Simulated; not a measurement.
# ZrCl4: a short molecular-dynamics run

A trajectory of ZrCl4, a database structure with 10 atoms that was not relaxed first: 60 steps of 1 fs under a Langevin thermostat at 900 K.

Program: an electronic-structure code. Level of theory: DFT PBE, plane waves, PAW, scalar-relativistic, no spin polarisation. These are calculated values, not measurements.

The cell holds 10 atoms (Cl8Zr2): a = 6.455 Å, b = 7.517 Å, c = 6.349 Å, α = 90.00°, β = 109.30°, γ = 90.00°.

As a file:

```xyz
10
Lattice="6.4553 0.0000 0.0000 0.0000 7.5168 0.0000 -2.0984 0.0000 5.9920" Properties=species:S:1:pos:R:3 pbc="T T T"
Cl   -0.6329    0.8088    5.9788
Cl    3.9407    0.8088    3.0092
Cl    4.9899    6.7080    0.0132
Cl    0.4163    6.7080    2.9828
Zr   -0.5246    1.2335    1.4980
Zr   -1.5738    6.2833    4.4940
Cl    4.7649    2.7279    0.1228
Cl    0.6412    2.7279    2.8732
Cl   -0.4079    4.7890    5.8691
Cl    3.7157    4.7890    3.1188
```

The structure above is the start of the run; the results belong to its end.

| quantity | value |
| --- | --- |
| length | 60 steps of 1 fs |
| temperature, first and last step | 810 and 353 K |
| temperature, second half | mean 552 K, from 353 to 672 K |
| potential energy, second half | +64 meV/atom from the start |
| mean square displacement, second half | Cl 0.054, Zr 0.029 Å² |

In words: Against a set 900 K the second half averages 552 K, going from 549 to 353 K over that half; 64 meV/atom has gone into potential energy, and a thermostat that acts over some 100 fs has not made it up in 60 fs. The farthest move is 0.37 Å, against a mean nearest distance of 2.3 Å at the start: no atom has changed site so far. A run of 60 fs with 10 atoms shows the motion but fixes no equilibrium value.

Q: Write an input and a launch command for the first run that leads to these results.

A: The one that was run. It is one of several that fit.

Input file input.yaml:

```yaml
crystal:
  lattice:
    - [6.455328, 0.0, 0.0]
    - [0.0, 7.516839, 0.0]
    - [-2.098362, 0.0, 5.991977]
  atoms:
    - { symbol: Cl, position: [0.2263, 0.1076, 0.9978] }
    - { symbol: Cl, position: [0.7737, 0.1076, 0.5022] }
    - { symbol: Cl, position: [0.7737, 0.8924, 0.0022] }
    - { symbol: Cl, position: [0.2263, 0.8924, 0.4978] }
    - { symbol: Zr, position: [0.0, 0.1641, 0.25] }
    - { symbol: Zr, position: [0.0, 0.8359, 0.75] }
    - { symbol: Cl, position: [0.7448, 0.3629, 0.0205] }
    - { symbol: Cl, position: [0.2552, 0.3629, 0.4795] }
    - { symbol: Cl, position: [0.2552, 0.6371, 0.9795] }
    - { symbol: Cl, position: [0.7448, 0.6371, 0.5205] }
kpoints:
  mp_grid: { grid: [3, 2, 3] }
magnetization:
  spin_polarized: false
scf:
  occupations: { method: fermi_dirac, width: 0.05 }
hamiltonian:
  pseudopotentials: { kind: paw }
  xc: pbe
basis:
  ecutwfc: 420
md:
  timestep: 1.0
  n_steps: 60
  ensemble: nvt_langevin
  temperature: 900.0
  initial_velocities: maxwell_boltzmann
  seed: 622071
```

Started as:

```bash
$ dft run input.yaml --threads 2 --pin off --max-ram 2560MiB --backend cpu --events-out ev --progress --plain --runs-dir out
```

Cost: the run behind this (10 atoms in its input) took 4.2 min (wall time) on 2 threads (processor not recorded). The program was a development build.
